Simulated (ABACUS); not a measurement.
ZnS:

```
Zn S
1.0
     3.82121    0.00000    0.00000
     1.91060    3.30926    0.00000
     1.91060    1.10309    3.12000
Zn S
1 1
Direct
  0.75000 0.75000 0.75000
  0.00000 0.00000 0.00000
```

Base run:

```yaml
Program: ABACUS 3.10.1
Functional: OLYP
Potentials_or_basis: SPMS ONCV 1.0 PBE
Cutoff: 1143 eV
Density_cutoff: 4572 eV
Basis: plane waves
k_mesh: 7 × 7 × 7
Occupations: fermi-dirac, width 0.05 eV
Spin: no spin polarisation
```

Its results: band gap on the k mesh 2.66 eV, direct.

Q: The run is repeated on the same cell with these changes: functional from OLYP to SOGGA. What comes out?

A: Band gap on the k mesh 1.96 eV, direct.

Caveats: an odd mesh through Γ misses points on the zone boundary, where band edges often lie.

Not every run made on this cell is shown here.

Time and hardware: of two timed runs behind this, the shorter took 4.3 s of wall time and the longer 7.3 s, on 4 MPI ranks of AMD EPYC 9R45 (Zen 5) or Intel Xeon 6975P-C (Granite Rapids). Shared hosts.
